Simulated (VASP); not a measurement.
# Cr: a run that fails (relaxation of the atoms)

Cr, P1 (no. 1), 6 atoms in the cell. PBE, relaxation of the atoms; PAW potentials Cr_pv (PBE set).

INCAR:
```
PREC     = Normal         # precision mode
ENCUT    = 300            # plane-wave cutoff, eV
EDIFF    = 0.01           # SCF threshold, eV
ISMEAR   = 1              # smearing method
SIGMA    = 0.1            # smearing width, eV
LREAL    = F              # projectors in reciprocal space
LASPH    = T              # aspherical terms in the spheres
NELM     = 100            # most SCF steps
ALGO     = Normal         # electronic algorithm
LWAVE    = F              # write WAVECAR
LCHARG   = F              # write CHGCAR
ISPIN    = 2              # spin polarisation
MAGMOM   = 3 3 3 3 3 3    # initial moments
LMAXMIX  = 4              # l up to which the mixer works
IBRION   = 2              # ionic algorithm
NSW      = 40             # ionic steps
ISIF     = 2              # what is computed and relaxed
EDIFFG   = -0.001         # ionic threshold
POTIM    = 0.5            # step
KPAR     = 8             
```

KPOINTS:
```
k-points
0
Gamma
  8 8 3
```

POSCAR:
```
Cr
1.0
    2.9688993600      0.0000000000      0.0000000000
    0.0000000000      2.9688993600      0.0000000000
    0.0000000000      0.0000000000      8.9066980700
Cr
6
Direct
    0.0132680000      0.0105650000      0.0013860000
   -0.0252060000      0.0125190000      0.3356210000
   -0.0073260000      0.0049530000      0.6683180000
    0.5120680000      0.4920550000      0.1697350000
    0.4880180000      0.4875900000      0.4950650000
    0.5191790000      0.4923190000      0.8298740000
```

Commands:
```
cat potpaw_PBE.64/Cr_pv/POTCAR > POTCAR
mpirun -np 8 vasp_std > vasp.out
```

OSZICAR:
```
N       E                     dE             d eps       ncg     rms          rms(c)
DAV:   1     0.738892927234E+03    0.73889E+03   -0.29985E+04 21536   0.120E+03
DAV:   2    -0.116771196996E+02   -0.75057E+03   -0.71511E+03 20560   0.432E+02
DAV:   3    -0.573398938605E+02   -0.45663E+02   -0.42191E+02 22712   0.119E+02
DAV:   4    -0.586608579832E+02   -0.13210E+01   -0.12954E+01 23356   0.182E+01
DAV:   5    -0.587215708344E+02   -0.60713E-01   -0.58683E-01 26984   0.292E+00    0.407E+01
DAV:   6    -0.518852239964E+02    0.68363E+01   -0.71625E+01 21820   0.505E+01    0.158E+01
DAV:   7    -0.668521353438E+02   -0.14967E+02   -0.22860E+01 25780   0.546E+01    0.433E+01
[... 16 lines left out ...]
DAV:   2    -0.568394262445E+02   -0.56162E-05   -0.13713E-05 10296   0.431E-02
  39 F= -.56839426E+02 E0= -.56839756E+02  d E =-.100349E-04  mag=    -0.0000
       N       E                     dE             d eps       ncg     rms          rms(c)
DAV:   1    -0.568394210407E+02   -0.41234E-06   -0.10287E-05 10288   0.405E-02    0.180E-03
DAV:   2    -0.568394214577E+02   -0.41699E-06   -0.18434E-06 10276   0.142E-02
  40 F= -.56839421E+02 E0= -.56839751E+02  d E =-.524808E-05  mag=    -0.0000
```

## What went wrong?

The run stops at its limit of 40 ionic steps (NSW) before it has reached its goal. Cause: forces asked for far below what the electronic threshold gives.

Changes that mend it:
```
- EDIFF = 0.01
- EDIFFG = -0.001
+ EDIFF = 1e-06
+ EDIFFG = -0.02
```

The faulty run was also given a lower NSW, to keep it short.

Cost: 3 timed runs behind this (inputs of 6 atoms; 1 unconverged or failed) lasted 6.4 min to 3 h of wall time each, on 8 MPI ranks of Intel Xeon Platinum 8488C (Sapphire Rapids). Of these: PBE relaxation, 3 h. The hosts were shared, so the times are rough.
